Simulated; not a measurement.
# A series in volume scale on Sr

Periodic Kohn-Sham DFT of a crystal at fixed atoms, scaled to volume_scale times the given cell; pressure positive in compression, energy less spherical unpolarised free atoms, largest_vzz the field gradient of largest size among the nuclei. The results are calculated, by an electronic-structure code.

The cell before it is scaled or strained (space group Im-3m, No. 229):
```
CELL_PARAMETERS angstrom
-2.42500 2.42500 2.42500
2.42500 -2.42500 2.42500
2.42500 2.42500 -2.42500
ATOMIC_POSITIONS crystal
Sr 0.00000 0.00000 0.00000
```

Settings of every row: method frozen-core PAW; functional PBE; relativity scalar; k mesh 10x10x10; filling fermi-dirac; smearing width 0.05 eV; wave cutoff 420 eV; paw set soft_2.

Atom start moment: 0 on all atoms.

Limits: the cell was measured well above room temperature.

```
row  volume scale  V (Å³/atom)  pressure (GPa)
  1          0.96        54.76          -0.183
  2          0.98       55.901          -0.402
  3             1       57.042          -0.598
  4          1.02       58.183          -0.775
  5          1.04       59.324               ?
```

Question: what pressure should row 5 give?

Worked fit of pressure. Take u = (V_r/V)^(2/3) − 1 with V_r = 56.472 Å³ an atom, which is twice the finite (Eulerian) strain; such expansions in the strain, on which the Birch-Murnaghan equation of state is built, carry the rest volume and the bulk modulus. The shown rows have u = 0.02074, 0.0068, -0.00667, -0.0197. Least squares give pressure = −0.5027 + 14.593 × u + 39.51 × u² GPa; a straight line predicts inner rows, each left out in turn, worse (root mean square 0.01 against 0.0007 GPa). All shown rows lie on it to the printed digit. The withheld row has u = -0.03231, so the fit gives −0.5027 + 14.593 × (-0.03231) + 39.51 × (-0.03231)² = -0.933 GPa.

The calculation gave -0.933 GPa. The fit meets it to the printed digit. This row lies beyond the range of the fit.

Timing: 5 timed runs behind this took 1.1 to 4.4 s of wall time each (median 1.2 s), on one thread (processor not recorded). The program was a development build.
